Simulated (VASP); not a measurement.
## VS2: relaxation of cell and atoms with BLYP+D4

Crystal: VS2.

```
V S
1.0
     3.26967    0.00000    0.00000
    -1.63483    2.83161    0.00000
     0.00000    0.00000    5.93307
V S
1 2
Cartesian
  0.0000 0.0000 0.0000
  0.0000 1.8877 1.4202
  1.6348 0.9439 4.5128
```

The cell is a database's computed one.

```yaml
Program: VASP 6.6.1
Task: relaxation of cell and atoms
Functional: BLYP
Dispersion: D4
Potentials_or_basis: VASP PAW PBE potentials, release 64 (V_sv, S)
Cutoff: 600 eV
k_mesh: 7 × 7 × 4
Occupations: fermi-dirac, width 0.05 eV
Spin: collinear spin, ferromagnetic start
Starting_moments: "[2.0, 0.0, 0.0] μB"
Further_INCAR_settings: ALGO = Normal; EDIFF = 1e-06; IBRION = 2; EDIFFG = -0.02; NSW = 40; ISIF = 3
```

```
Relaxed volume                                        : 16.94 Å³/atom
Relaxed cell                                          : a = 3.223 Å, b = 3.223 Å, c = 5.650 Å, α = 90.00°, β = 90.00°, γ = 120.00°
Space group after relaxing (to 0.05 Å)                : P-3m1 (No. 164)
Energy gained by relaxing                             : 16.7 meV/atom
Ionic steps                                           : 12
Pressure after relaxing                               : 0.0 GPa
Band gap on the k mesh                                : none (metal or under the smearing width)
Net moment                                            : 0.60 μB per cell
Site moments                                          : V +0.60; S -0.03 μB
Valence electrons inside the program's atomic spheres : V 11.55; S 3.73
Dispersion energy per atom                            : -0.691 eV
```

Step by step:
```csv
step,energy change (eV),largest force (eV/Å),pressure (GPa),volume (Å³)
1,0.0000,0.3891,-0.99,54.93
2,-0.0198,0.2279,-0.91,54.04
3,-0.0268,0.0531,-0.66,53.15
4,-0.0330,0.2057,0.64,52.16
5,-0.0335,0.2983,1.55,51.57
6,-0.0360,0.2815,1.56,51.43
7,-0.0422,0.2312,1.45,51.00
8,-0.0472,0.1245,1.40,50.13
9,-0.0496,0.0041,0.36,50.59
10,-0.0497,0.0307,0.06,50.72
11,-0.0498,0.0224,0.03,50.75
12,-0.0500,0.0004,0.01,50.83
```

Final structure:
```yaml
crystal:
  lattice:
    - [3.22309, 0.00000, 0.00000]
    - [-1.61154, 2.79128, 0.00000]
    - [0.00000, 0.00000, 5.65037]
  atoms:
    - { symbol: V, position: [0.00000, 0.00000, 0.00000] }
    - { symbol: S, position: [0.33333, 0.66667, 0.25677] }
    - { symbol: S, position: [0.66667, 0.33333, 0.74323] }
```

Levels at points of the mesh, in eV from the Fermi level:
Spin up:
| k point | band 9 | band 10 | band 11 | band 12 | band 13 | band 14 | band 15 | band 16 | band 17 |
| --- | --- | --- | --- | --- | --- | --- | --- | --- | --- |
| (0.00, 0.00, 0.00) | -3.00 | -0.49 | -0.49 | -0.35 | -0.29 | 0.30 | 0.30 | 2.95 | 2.95 |
| (0.00, 0.00, 0.50) | -2.97 | -2.97 | -0.51 | -0.51 | 0.09 | 0.09 | 0.58 | 3.27 | 3.27 |
Spin down:
| k point | band 8 | band 9 | band 10 | band 11 | band 12 | band 13 | band 14 | band 15 | band 16 | band 17 |
| --- | --- | --- | --- | --- | --- | --- | --- | --- | --- | --- |
| (0.00, 0.00, 0.00) | -2.86 | -2.86 | -0.34 | 0.12 | 0.12 | 0.24 | 0.25 | 0.25 | 3.08 | 3.08 |
| (0.00, 0.00, 0.50) | -3.21 | -2.82 | -2.82 | 0.04 | 0.04 | 0.10 | 0.10 | 1.08 | 3.40 | 3.40 |

It took 16 min on 1 thread of Intel(R) Xeon(R) Platinum 8175M CPU @ 2.50GHz (Skylake/Cascade Lake), with other jobs on the host, peak memory 0.24 GiB.

Caveat: the PAW data sets were made with another functional, which shifts forces and pressure a little. With open d or f shells a metallic result of BLYP can be an artefact of self-interaction; +U or a hybrid may open a gap.
